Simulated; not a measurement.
**KCl (Sylvite): the effect of functional**

Crystal: KCl (Sylvite).

```
K Cl
1.0
     0.00000    3.20818    3.20818
     3.20818    0.00000    3.20818
     3.20818    3.20818    0.00000
K Cl
1 1
Cartesian
  0.0000 0.0000 0.0000
  3.2082 3.2082 3.2082
```

The cell isn't the ideal one: volume scaled by 1.06.

Alike in all runs:

```yaml
Program: an electronic-structure code
Task: single point
Potentials_or_basis: all-electron LAPW, scalar-relativistic
Cutoff: 134 eV (chosen from the basis error)
Basis_error_allowed: 0.001 eV/atom
k_mesh: 7 × 7 × 7
Occupations: fermi-dirac, width 0.05 eV
Spin: no spin polarisation
```

Question: One run gave: gap on the mesh 5.63 eV; pressure -1.0 GPa. Which functional did it use?
A. r2SCAN
B. LDA
C. PBEsol

Answer: A.

| functional | gap on the mesh (eV) | pressure (GPa) |
| --- | --- | --- |
| LDA | 4.56 | -2.6 |
| PBEsol | 4.85 | -1.2 |
| r2SCAN | 5.63 | -1.0 |

Caveats: an odd mesh through Γ misses points on the zone boundary, where band edges often lie.

Timing: 3 timed runs behind this (inputs of 2 atoms) took 3.3 to 4.4 s of wall time each, on one thread of Intel Xeon Platinum 8259CL (Skylake/Cascade Lake). The hosts were shared, and the program was a development build.
